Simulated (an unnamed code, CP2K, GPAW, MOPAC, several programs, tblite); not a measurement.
## Many methods on one cell: Rb2SnCl6 (Fm-3m)

A 9-atom cell of Rb2SnCl6 started from a crystallographic database, relaxed with r2SCAN in the unnamed code, was computed with several methods. Space group Fm-3m (No. 225), cubic; conventional cell a = 10.187 Å, 29.36 Å³ an atom. Rb is surrounded by 12 Cl at 3.60 Å; Sn is surrounded by 6 Cl at 2.45 Å; Cl is surrounded by 1 Sn at 2.45 Å and 4 Rb at 3.60 Å. (Simulation; spin polarisation is off.)

```
Rb Sn Cl
1.0
     0.00000    5.09333    5.09333
     5.09333    0.00000    5.09333
     5.09333    5.09333    0.00000
Rb Sn Cl
2 1 6
Cartesian
  2.5467 2.5467 2.5467
  7.6400 7.6400 7.6400
  0.0000 0.0000 0.0000
  2.4481 5.0933 5.0933
  5.0933 2.4481 5.0933
  7.7385 5.0933 5.0933
  5.0933 7.7385 5.0933
  5.0933 5.0933 2.4481
  5.0933 5.0933 7.7385
```

Gaps and times are for a single point on this cell; volume and bulk modulus come from each method's own relaxation or energy curve at fixed shape, which is too stiff where a cell has free coordinates or axes. Times are rough, from shared hosts (Arm Neoverse V1), and each method has its own mesh and cell size. A double dagger marks a value from a curve with shape and coordinates held. GFN1-xTB (tblite): levels, charges or heat of formation failed a check of plausibility, so no values are given. A star marks a curve whose lowest point is an end point. PM6 (MOPAC), PM7 (MOPAC), GFN1-xTB (tblite), GFN2-xTB (tblite) treat a cluster of cells at its zone centre, which samples few k points: where these miss a band edge, the gap comes out too large for that reason alone. Gaps from k meshes are read at a limited set of points (mesh, symmetry points, PBE's band edges), so each method's own least gap may be somewhat smaller. xTB and the PM methods were fitted mostly to molecules, and can miss a solid's gap by electronvolts. Minimal bases can be far off for gaps. GLLB-SC's gap includes the derivative discontinuity. d marks a direct gap, i an indirect one (no mark: not told apart), a dash a value that wasn't computed or didn't pass its checks.

```
                          method              kind  gap (eV)  own volume (Å³/atom)  bulk modulus (GPa)  atoms computed  processor time
               GFN1-xTB (tblite)     tight binding         –                     –                   –              36               –
light PBE (260 eV, its own mesh)  light plane-wave    2.56 d                     –                   –               9           2.6 s
                     PM7 (MOPAC)    semi-empirical      5.34                30.43‡                 58‡              36               –
               GFN2-xTB (tblite)     tight binding      1.73               32.04*‡                   –              36               –
                     PM6 (MOPAC)    semi-empirical      8.41                     –                   –              36               –
                             PBE         semilocal    2.58 d                 31.62                 29‡               9           9.2 s
                  PBE/SZV (CP2K)       small basis    2.49 d                     –                   –               9               –
                          r2SCAN         semilocal    3.05 d                 29.36                 36‡               9            23 s
                 PBE/DZVP (CP2K)       small basis    2.48 d                31.26‡                 28‡               9               –
                  GLLB-SC (GPAW)   model potential      4.83                     –                   –               9               –
```

Against r2SCAN (3.05 eV) the nearest gap at the points sampled is that of PBE (-0.47 eV) and the farthest that of PM6 (MOPAC) (+5.36 eV). r2SCAN is only a yardstick of convenience: semilocal gaps usually lie below measured ones, which GLLB-SC and hybrids aim to mend.

Volumes against r2SCAN's: PBE +7.7 %.

Spin-orbit coupling is left out.
